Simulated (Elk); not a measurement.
**Core levels of LaBi**

```
La Bi
1.0
     0.00000    3.33160    3.33160
     3.33160    0.00000    3.33160
     3.33160    3.33160    0.00000
La Bi
1 1
Cartesian
  3.3316 3.3316 3.3316
  0.0000 0.0000 0.0000
```

Atom numbers follow the list: La1, Bi2.

The cell is the one relaxed in the Materials Project (mp-22926), not relaxed further here; entries there can be hypothetical.

Level of theory: DFT, PBE, all-electron APW+lo, Dirac cores, scalar-relativistic bands in Elk 11.2.3 with local patches.

Sampling and basis: a Γ-centred 8×8×8 k mesh, Fermi–Dirac smearing of 0.0544 eV, R·Kmax = 8 on the mean sphere radius, lmax = 10, no spin polarisation; local orbitals for empty d or f shells were added to the species files; no run of a second program bears this one out, and levels, gaps and moments can depend on Elk's basis and start.

Levels are Kohn–Sham eigenvalues in eV below the Fermi level. Cores are solved by the Dirac equation on point nuclei, without Breit or QED terms; the bands are scalar-relativistic. These are initial-state values: measured binding energies are usually larger (except deep s levels of the heaviest atoms), while splittings and shifts carry over better.

La1 (sphere radius 2.80 bohr, 54.49 e inside): 1s 38713.6, 2s 6154.9, 2p1/2 5804.1, 2p3/2 5390.9, 3s 1311.30, 3p1/2 1163.46, 3p3/2 1082.94, 3d3/2 824.13, 3d5/2 806.90, 4s 259.63, 4p1/2 205.25, 4p3/2 188.13, 4d3/2 99.03, 4d5/2 96.06
Bi2 (sphere radius 2.80 bohr, 81.49 e inside): 1s 90517.5, 2s 16244.1, 2p1/2 15604.3, 2p3/2 13284.1, 3s 3916.4, 3p1/2 3627.9, 3p3/2 3108.4, 3d3/2 2636.9, 3d5/2 2526.7, 4s 894.67, 4p1/2 769.30, 4p3/2 641.27, 4d3/2 437.71, 4d5/2 413.82, 4f5/2 149.69, 4f7/2 144.20, 5s 151.84, 5p1/2 108.42, 5p3/2 83.77

What are the spin–orbit splittings of the core shells of Bi2?

2p 2320.2 eV, 3p 519.5 eV, 3d 110.2 eV, 4p 128.0 eV, 4d 23.9 eV, 4f 5.5 eV, 5p 24.7 eV.

Cost: the Elk run behind this (2 atoms in its input) took 2.3 min of wall time on one thread of Arm Neoverse N1. Launch command: `OMP_NUM_THREADS=1 elk`. The host was shared with other jobs, which can slow a run.
